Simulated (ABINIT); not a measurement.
Crystal: NbRh.

```
Rh Nb
1.0
     2.84200    0.00000    0.00000
     0.00000    2.84200    0.00000
     0.00000    0.00000    3.80900
Rh Nb
1 1
Cartesian
  1.4210 1.4210 1.9045
  0.0000 0.0000 0.0000
```

Base run:

| Item | Value |
| --- | --- |
| Program | ABINIT 10.8.3 (patched build) |
| Functional | RPBE |
| Potentials or basis | JTH PAW PBE v2.0 |
| Cutoff | 517 eV |
| k mesh | 9 × 9 × 7 |
| Occupations | fermi-dirac, width 0.05 eV |
| Spin | no spin polarisation |

Its results: band gap on the k mesh none (metal or under the smearing width); pressure 10.6 GPa.

Q: After a change of settings the same cell gave: band gap on the k mesh none (metal or under the smearing width); pressure 0.3 GPa. Which change was it?
A. functional from RPBE to AM05
B. functional from RPBE to LDA
C. functional from RPBE to revPBE
D. functional from RPBE to WC

A: D.

WC binds more tightly than RPBE, so the same cell stands under less pressure.

Caveats: the PAW data sets were made with another functional, which shifts forces and pressure a little.

Cost: 11 timed runs behind this (inputs of 2 atoms) needed 35 s to 2 min of wall time each (median 38 s), on one thread of Arm Neoverse V1. For example: LDA single point, 35 s; revPBE single point, 36 s; RPBE single point, 36 s; AM05 single point, 40 s. This isn't a like-for-like benchmark. The hosts were shared with other jobs.
